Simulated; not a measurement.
# Calculated with an electronic-structure code: CuF2, relaxation

input.yaml:

```yaml
crystal:
  lattice:
    - [4.61901872, 0.0, 0.0]
    - [0.0, 9.13740523, 0.0]
    - [-0.38805795, 0.0, 3.31837752]
  atoms:
    - { symbol: Cu, position: [0.0, 0.0, 0.0] }
    - { symbol: Cu, position: [0.0, 0.5, 0.0] }
    - { symbol: Cu, position: [0.5, 0.25, 0.5] }
    - { symbol: Cu, position: [0.5, 0.75, 0.5] }
    - { symbol: F, position: [0.3, 0.15, 0.044] }
    - { symbol: F, position: [0.3, 0.65, 0.044] }
    - { symbol: F, position: [0.2, 0.4, 0.456] }
    - { symbol: F, position: [0.2, 0.9, 0.456] }
    - { symbol: F, position: [0.7, 0.35, 0.956] }
    - { symbol: F, position: [0.7, 0.85, 0.956] }
    - { symbol: F, position: [0.8, 0.1, 0.544] }
    - { symbol: F, position: [0.8, 0.6, 0.544] }
  symmetry: { detect: false, time_reversal: true }
kpoints:
  mp_grid: { grid: [4, 2, 5], shift: [0, 0, 0] }
magnetization:
  spin_polarized: true
scf:
  occupations: { method: fermi_dirac }
  lower_state_search: "off"
hamiltonian:
  pseudopotentials: { kind: paw }
  xc: r2scan
basis:
  ecutwfc: 500
  fft_grid_basis: typed
relax:
  max_steps: 40
  cell: { p_target: 20.0 }
output:
  forces: true
  stress: true
  eigenvalues: true
  bader: true
  populations: true
  elf: true
  write_potential: true
  volumetric_format: npy
  dos:
    e_range: [-12, 8]
    de: 0.05
    projected: { site_lists: { Cu: [Cu], F: [F] } }
  write_density: true
checkpoint:
  read: saved_state
```

The command:

```bash
dft run input.yaml --threads 2 --pin off --max-ram 4096MiB --backend cpu --events-out ev --progress --plain --runs-dir out
```

Origin of the cell: a database entry, scaled a little.

The smearing width isn't typed, so it takes its default of 0.1 eV.

The saved state is a converged single point of the same cell, with its larger moments on Cu1 down, Cu2 down, Cu3 up, Cu4 up.

The program first moved the atoms by about 0.01 Å at random, to leave a saddle point that the symmetry would hold.

Excerpt of the output:

```
the start keeps a symmetry that the run doesn't impose, so 12 atoms are moved at random by 1.00e-2 Å, to let the relaxation leave a saddle point. relax.escape_saddle: false keeps them in place
Pseudopotentials: kind: paw
Pseudopotential: Cu, paw, valence charge 19, recommended cutoff 500 eV (meta_gga), Cu.paw
Pseudopotential: F, paw, valence charge 7, recommended cutoff 500 eV (meta_gga), F.paw
Functional definition: r2SCAN
  exchange = r2scan_x(k0 = k0, k1 = k1, a1 = a1)
  correlation = r2scan_c
Crystal: 12 atoms, lattice volume = 140.055 Å³
Basis set: ecut = 500 eV, 3551 PW (Γ), exchange–correlation on 144×288×100 points (64 copies of the dense FFT grid, shifted against one another)
Bands: 80, of which v1, the nominal top of the filled ones, is band 66 counted from 1 (65 counted from 0)
Symmetry: 1 space group operations
[… 8 lines left out …]
Initial density: read from a saved state, or passed on in memory by an earlier SCF of this step, an earlier step, the calling program or the single point that the run made first
Functional: x = r2scan, c = r2scan; τ floored in thin density (d = 2e-4 eV/Å³)
SCF iter   1: F=-33001.662000 eV  HF=-33000.235621 eV  Δρ=1.49e-2  dr2=4.32e-2  dr2_τ=1.47e-2  dr2_m=1.13e-1  M=-0.000 μB ∫|m|=3.741 μB
SCF iter   2: F=-33001.699731 eV  HF=-33000.906961 eV  Δρ=1.06e-2  dr2=2.23e-2  dr2_τ=1.23e-1  dr2_m=5.74e-2  M=0.000 μB ∫|m|=3.743 μB
SCF iter   3: F=-33001.709317 eV  HF=-33001.723760 eV  Δρ=2.46e-3  dr2=1.67e-2  dr2_τ=5.31e-4  dr2_m=5.55e-4  M=-0.000 μB ∫|m|=3.727 μB
SCF iter   4: F=-33001.720500 eV  HF=-33001.721112 eV  Δρ=7.58e-4  dr2=1.54e-3  dr2_τ=5.55e-5  dr2_m=4.78e-5  M=-0.000 μB ∫|m|=3.735 μB
SCF iter   5: F=-33001.721070 eV  HF=-33001.721229 eV  Δρ=4.31e-4  dr2=4.85e-4  dr2_τ=1.47e-5  dr2_m=2.31e-5  M=-0.000 μB ∫|m|=3.736 μB  defer=1
SCF iter   6: F=-33001.721312 eV  HF=-33001.721313 eV  Δρ=1.42e-4  dr2=5.86e-5  dr2_τ=1.12e-6  dr2_m=3.79e-6  M=0.000 μB ∫|m|=3.737 μB  defer=1
SCF iter   7: F=-33001.721305 eV  HF=-33001.721350 eV  Δρ=1.14e-4  dr2=3.76e-5  dr2_τ=1.96e-7  dr2_m=1.42e-6  M=-0.000 μB ∫|m|=3.737 μB  defer=1
SCF iter   8: F=-33001.721339 eV  HF=-33001.721340 eV  Δρ=4.07e-5  dr2=5.68e-6  dr2_τ=1.04e-7  dr2_m=3.32e-7  M=0.000 μB ∫|m|=3.737 μB  defer=1
SCF iter   9: F=-33001.721341 eV  HF=-33001.721341 eV  Δρ=1.38e-5  dr2=6.41e-7  dr2_τ=1.30e-8  dr2_m=2.75e-8  M=-0.000 μB ∫|m|=3.737 μB  defer=1
SCF iter  10: F=-33001.721341 eV  HF=-33001.721341 eV  Δρ=2.77e-6  dr2=2.15e-8  dr2_τ=5.35e-10  dr2_m=8.37e-10  M=0.000 μB ∫|m|=3.737 μB
relax step   1: F+E_penalty+E_count = -33001.707287 eV  Δ(F+E_penalty+E_count) = +0.000e0 eV  max|allowed force component| = 2.923e-1 eV/Å  Δτ_max = 0.0000 Å  P = -2.737 GPa  Ω = 140.055 Å³ […]
relax step   2: F+E_penalty+E_count = -33001.344732 eV  Δ(F+E_penalty+E_count) = +3.626e-1 eV  max|allowed force component| = 3.185e-1 eV/Å  Δτ_max = 0.0410 Å  P = +11.473 GPa  Ω = 124.888 Å³ […]
relax step   3: F+E_penalty+E_count = -33000.702792 eV  Δ(F+E_penalty+E_count) = +6.419e-1 eV  max|allowed force component| = 5.283e-2 eV/Å  Δτ_max = 0.0444 Å  P = +21.274 GPa  Ω = 117.800 Å³ […]
relax step   4: F+E_penalty+E_count = -33000.799914 eV  Δ(F+E_penalty+E_count) = -9.712e-2 eV  max|allowed force component| = 1.049e-1 eV/Å  Δτ_max = 0.0516 Å  P = +20.012 GPa  Ω = 118.412 Å³ […]
relax step   5: F+E_penalty+E_count = -33000.920277 eV  Δ(F+E_penalty+E_count) = -1.204e-1 eV  max|allowed force component| = 2.873e-1 eV/Å  Δτ_max = 0.1951 Å  P = +15.884 GPa  Ω = 119.228 Å³ […]
relax step   6: F+E_penalty+E_count = -32998.350927 eV  Δ(F+E_penalty+E_count) = +2.569e0 eV  max|allowed force component| = 8.793e-1 eV/Å  Δτ_max = 0.1956 Å  P = +36.152 GPa  Ω = 106.462 Å³ […]
relax step   7: F+E_penalty+E_count = -33000.189396 eV  Δ(F+E_penalty+E_count) = +7.309e-1 eV  max|allowed force component| = 1.946e-1 eV/Å  Δτ_max = 0.0697 Å  P = +26.822 GPa  Ω = 113.469 Å³ […]
relax step   8: F+E_penalty+E_count = -33000.707262 eV  Δ(F+E_penalty+E_count) = +2.130e-1 eV  max|allowed force component| = 8.611e-2 eV/Å  Δτ_max = 0.0278 Å  P = +19.823 GPa  Ω = 116.898 Å³ […]
relax step   9: F+E_penalty+E_count = -33000.704408 eV  Δ(F+E_penalty+E_count) = +2.854e-3 eV  max|allowed force component| = 2.043e-2 eV/Å  Δτ_max = 0.0395 Å  P = +19.746 GPa  Ω = 116.737 Å³ […]
relax step  10: F+E_penalty+E_count = -33000.666444 eV  Δ(F+E_penalty+E_count) = +3.796e-2 eV  max|allowed force component| = 3.383e-2 eV/Å  Δτ_max = 0.0270 Å  P = +19.994 GPa  Ω = 116.392 Å³ […]
relax step  11: F+E_penalty+E_count = -33000.642757 eV  Δ(F+E_penalty+E_count) = +2.369e-2 eV  max|allowed force component| = 2.538e-2 eV/Å  Δτ_max = 0.0205 Å  P = +20.109 GPa  Ω = 116.181 Å³ […]
relax step  12: F+E_penalty+E_count = -33000.679129 eV  Δ(F+E_penalty+E_count) = -3.637e-2 eV  max|allowed force component| = 1.982e-2 eV/Å  Δτ_max = 0.0129 Å  P = +19.906 GPa  Ω = 116.478 Å³ […]
relax step  13: F+E_penalty+E_count = -33000.652630 eV  Δ(F+E_penalty+E_count) = -9.873e-3 eV  max|allowed force component| = 6.880e-3 eV/Å  Δτ_max = 0.0042 Å  P = +20.040 GPa  Ω = 116.254 Å³ […]
relax step  14: F+E_penalty+E_count = -33000.649962 eV  Δ(F+E_penalty+E_count) = +2.669e-3 eV  max|allowed force component| = 3.845e-3 eV/Å  Δτ_max = 0.0058 Å  P = +19.946 GPa  Ω = 116.232 Å³ […]
relax step  15: F+E_penalty+E_count = -33000.648522 eV  Δ(F+E_penalty+E_count) = +1.439e-3 eV  max|allowed force component| = 6.432e-3 eV/Å  Δτ_max = 0.0016 Å  P = +20.032 GPa  Ω = 116.220 Å³ […]
relax step  16: F+E_penalty+E_count = -33000.650383 eV  Δ(F+E_penalty+E_count) = -1.861e-3 eV  max|allowed force component| = 5.004e-4 eV/Å  Δτ_max = 0.0005 Å  P = +20.005 GPa  Ω = 116.235 Å³ […]
relax step  17: F+E_penalty+E_count = -33000.615157 eV  Δ(F+E_penalty+E_count) = +3.523e-2 eV  max|allowed force component| = 7.564e-4 eV/Å  Δτ_max = 0.0000 Å  P = +20.029 GPa  Ω = 116.235 Å³  stress off target by 4.81e-2 GPa […]
WARN: the relaxation ended near the 8 symmetry operations of its rattled start. A stable structure does so, and so can a saddle point along a move or strain that wasn't checked. `relax.random […]
SCF 18 converged in 9 iterations: F = -33000.615157 eV  dr2 = 4.80e-11
basis re-selected at this cell: Δ(F+E_penalty+E_count) = +3.523e-2 eV, ΔP = +0.024 GPa vs the last step (what re-selecting the basis moved, of the pressure what is left beyond the Pulay corre […]
SCF converged after 9 iterations
Magnetization: 0.0000 μB (66.0000 up, 66.0000 down)
Absolute magnetization: 3.6783 μB (∫|ρ↑−ρ↓|, with the PAW one-centre terms)
Spin contamination: 1.9089 ħ² per cell (⟨S²⟩ above its minimum at these occupations)
Per-site moments (μB) at R_I (Å): [(-0.738250, 0.761614), (-0.738249, 0.761607), (0.738251, 0.761614), (0.738252, 0.761612), (-0.007789, 0.761614), (-0.007790, 0.761610), (0.007789, 0.761618) […]
Free energy (F): -33000.615157 eV
Harris-Foulkes:  -33000.615157 eV  (|F-HF|=4.37e-11)
Internal energy: -33000.611173 eV  (E = F + TS)
E sigma→0 (E₀):  -33000.613165 eV
Entropy (-TS):   -0.003985 eV (-0.332 meV/atom)
Fermi energy:    9.292324 eV
--- Per-component energies (eV) ---
  E_band       = -2246.524683
  E_kinetic    = 2855.437354
  E_local      = -23580.071871  (includes V_loc(G=0)·N_el)
  E_nonlocal   = 2173.160222
  E_hartree    = 10059.882998
  E_xc         = -964.977666
  E_vxc        = -1415.917915  (∫ρ·V_xc dr)
  E_paw        = -8329.673601  (= ΣΔE_a)
  E_vpaw       = -2497.773156  (= ΣTr[D̂ρ^β])
  E_aug_tail   = 0.008657  (compensation charges beyond the density's cutoff)
  E_vtau       = 98.865655  (kinetic-family band-sum trace: ∫τ·v_τ [+ j·A + Jᵃ·Aᵃ] dr)
  E_ewald      = -15212.921701
  E_core_change = -1.455564  (= ΣΔE_core)
  E_smearing   = -0.003985  (= −TS)
  Σ components = -33000.615157   (vs F -33000.615157, Δ=0.00e0)
--- Forces (eV/Å), atoms counted from 1 ---
  atom   1  Cu    -0.000049    -0.000136     0.000018
  atom   2  Cu     0.000044     0.000070     0.000035
  atom   3  Cu    -0.000101     0.000134     0.000002
  atom   4  Cu     0.000102    -0.000123    -0.000006
  atom   5  F      0.000061     0.000575    -0.000393
  atom   6  F      0.000041     0.000672    -0.000337
  atom   7  F     -0.000055     0.000463     0.000397
  atom   8  F     -0.000145     0.000624     0.000348
  atom   9  F     -0.000180    -0.000757     0.000398
  atom  10  F      0.000099    -0.000463     0.000360
  atom  11  F      0.000085    -0.000579    -0.000386
  atom  12  F      0.000098    -0.000482    -0.000438
  max |Σ_I F_I| component: 1.53e-6 eV/Å
--- Stress (GPa, compression-positive) ---
       20.037613       0.000840      -0.000499
        0.000840      20.001770      -0.000016
       -0.000551      -0.000016      20.048043
  P = ⅓ Tr σ = 20.0291 GPa (200.291 kbar)
--- Relaxed structure (16 steps of the walk, 13 accepted, 1 SCFs on fresh bases) ---
  F+E_penalty+E_count = -33000.615157 eV   max|allowed force component| = 7.564e-4 eV/Å   (the final SCF, on the basis selected at the relaxed cell)
  cell:  # Å, volume = 116.2350 Å³
    - [4.421989, -1.199e-5, -0.050994]
    - [-2.372e-5, 8.360543, -2.895e-6]
    - [-0.408140, -4.395e-8, 3.148723]
  atoms:
    - { symbol: Cu, position: [-8.909e-5, 0.000279, 0.000404] }
    - { symbol: Cu, position: [-8.908e-5, 0.500278, 0.000401] }
    - { symbol: Cu, position: [0.499913, 0.250278, 0.500402] }
    - { symbol: Cu, position: [0.499908, 0.750278, 0.500403] }
    - { symbol: F, position: [0.253452, 0.175895, 0.004519] }
    - { symbol: F, position: [0.253448, 0.675895, 0.004516] }
    - { symbol: F, position: [0.246374, 0.425896, 0.496283] }
    - { symbol: F, position: [0.246373, 0.925895, 0.496286] }
    - { symbol: F, position: [0.746376, 0.324662, 0.996285] }
    - { symbol: F, position: [0.746368, 0.824662, 0.996289] }
    - { symbol: F, position: [0.753450, 0.074662, 0.504521] }
    - { symbol: F, position: [0.753445, 0.574661, 0.504521] }
--- Löwdin populations: 12 sites ---
  site symbol       q [e]    m [muB]
     0     Cu     17.6097    -0.7019
     1     Cu     17.6097    -0.7019
     2     Cu     17.6097     0.7019
     3     Cu     17.6097     0.7019
     4      F      7.6294    -0.0103
     5      F      7.6294    -0.0103
     6      F      7.6294     0.0103
     7      F      7.6294     0.0103
     8      F      7.6294    -0.0103
     9      F      7.6294    -0.0103
    10      F      7.6294     0.0103
    11      F      7.6294     0.0103
  spilling = 0.003984 (of n_electrons = 132.000000)
--- Bader charges: 12 sites ---
  site symbol  charge [e]  shift [e]    m [muB]
     0     Cu      1.4253     0.0071    -0.7451
     1     Cu      1.4253     0.0071    -0.7451
     2     Cu      1.4253     0.0071     0.7451
     3     Cu      1.4253     0.0071     0.7451
     4      F     -0.7126     0.0035    -0.0093
     5      F     -0.7126     0.0035    -0.0093
     6      F     -0.7126     0.0035     0.0093
     7      F     -0.7126     0.0035     0.0093
     8      F     -0.7126     0.0035    -0.0093
     9      F     -0.7126     0.0035    -0.0093
    10      F     -0.7126     0.0035     0.0093
    11      F     -0.7126     0.0035     0.0093
  estimated error of the sums over rays = 1.7e-4 e
```

Before:

Space group P2_1/c (No. 14); the run's cell has a = 4.619 Å, b = 9.137 Å, c = 3.341 Å, α = 90.00°, β = 96.67°, γ = 90.00°. Shortest distances: Cu–F 1.92 Å, F–F 2.64 Å, Cu–Cu 3.34 Å.

After:

Space group P2_1/c (No. 14); the run's cell has a = 4.422 Å, b = 8.361 Å, c = 3.175 Å, α = 90.00°, β = 98.05°, γ = 90.00°. Shortest distances: Cu–F 1.85 Å, F–F 2.51 Å, Cu–Cu 3.18 Å.

- Enthalpy lowered by: 156.8 meV/atom
- Volume change: -17.01 %
- Final pressure: 20.03 GPa
- Relaxation steps listed: 17
- Site moments at the end (small spheres, which read low): Cu1 -0.7, Cu2 -0.7, Cu3 +0.7, Cu4 +0.7 μB
- Total moment: 0.00 μB

Caveats: the displaced walk ended near the symmetry of the start; the magnetic state was chosen at the start cell and may not be the lowest after relaxing; the program displaced the start to leave a saddle point.

It ran for 14 min on 2 threads of Intel(R) Xeon(R) 6975P-C (Granite Rapids), on a shared host, peak memory 1.2 GiB, from a saved density.
